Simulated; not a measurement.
**How much do the gradients of KZnP3O9 depend on the method?**

Cell: a Materials Project structure (computed, not necessarily an observed phase), atoms as given.

```cif
data_structure
_symmetry_space_group_name_H-M 'P 1'
_symmetry_Int_Tables_number 1
_cell_length_a 6.6913
_cell_length_b 6.6913
_cell_length_c 10.0097
_cell_angle_alpha 90.000
_cell_angle_beta 90.000
_cell_angle_gamma 120.000
_cell_volume 388.13
loop_
_atom_site_label
_atom_site_type_symbol
_atom_site_fract_x
_atom_site_fract_y
_atom_site_fract_z
_atom_site_occupancy
K1 K 0.00000 0.00000 0.00000 1
K2 K 0.00000 0.00000 0.50000 1
Zn3 Zn 0.66667 0.33333 0.00000 1
Zn4 Zn 0.66667 0.33333 0.50000 1
P5 P 0.39095 0.44068 0.25000 1
P6 P 0.55932 0.95027 0.25000 1
P7 P 0.39095 0.95027 0.75000 1
P8 P 0.04973 0.60905 0.25000 1
P9 P 0.55932 0.60905 0.75000 1
P10 P 0.04973 0.44068 0.75000 1
O11 O 0.92840 0.59271 0.12119 1
O12 O 0.40729 0.33569 0.12119 1
O13 O 0.92840 0.59271 0.37881 1
O14 O 0.92840 0.33569 0.62119 1
O15 O 0.66431 0.07160 0.12119 1
O16 O 0.40729 0.33569 0.37881 1
O17 O 0.40729 0.07160 0.62119 1
O18 O 0.92840 0.33569 0.87881 1
O19 O 0.66431 0.07160 0.37881 1
O20 O 0.40729 0.07160 0.87881 1
O21 O 0.66431 0.59271 0.62119 1
O22 O 0.66431 0.59271 0.87881 1
O23 O 0.14283 0.42840 0.25000 1
O24 O 0.57160 0.71443 0.25000 1
O25 O 0.14283 0.71443 0.75000 1
O26 O 0.28557 0.85717 0.25000 1
O27 O 0.57160 0.85717 0.75000 1
O28 O 0.28557 0.42840 0.75000 1
```

Atoms are numbered from 1 in the order listed; like atoms form one site, named after its first atom.

First run. All values are calculated (DFT, PBE, plane waves and PAW, scalar-relativistic, 420 eV cutoff, Γ-centred 4×4×3 k-points, Fermi–Dirac smearing 0.02 eV), not measured.

| site | atom | V_zz (10²¹ V/m²) | η |
| --- | --- | --- | --- |
| K | 1 | 2.17 | 0.00 |
| Zn | 3 | -0.89 | 0.00 |
| P | 5 | -7.12 | 0.91 |
| O11 | 11 | 9.57 | 0.40 |
| O23 | 23 | 14.10 | 0.45 |

Second run. The same atoms and settings, except that the functional is r2SCAN and the cutoff is 500 eV.

Q: What does the second run give?

A: 

```
site  atom   V_zz     η  change of V_zz
   K     1   2.33  0.00           +0.16
  Zn     3  -0.85  0.00           +0.04
   P     5  -7.50  0.90           -0.38
 O11    11   9.66  0.37           +0.09
 O23    23  14.31  0.46           +0.21
```

The largest change of V_zz is on P, from -7.12 to -7.50. In per cent, |V_zz| changes by +7 on K, -4 on Zn, +5 on P, +1 to +2 on O (all sites that start above 0.5).

For the first run: The largest force is 0.3 eV/Å, so the atoms aren't at the calculated equilibrium and relaxing them would move these values.
For the second run: At this cell the principal stresses reach 5 GPa in size with r2SCAN, which can matter for small gradients. The largest force is 0.4 eV/Å, so the atoms aren't at the calculated equilibrium and relaxing them would move these values. With these PAW files V_zz is typically within 2 to 3 % of all-electron values, but misses above 10 % occur on Zn.

Of two timed runs behind this (inputs of 28 atoms), the shorter took 37 s of wall time and the longer 71 s, on one thread of Intel Xeon Platinum 8375C (Ice Lake). Launch command: `dft run input.yaml --threads 1 --pin off --max-ram 2560MiB --backend cpu --events-out ev --progress --plain --runs-dir out`. The hosts were shared, so the times are rough. The program was a development build.
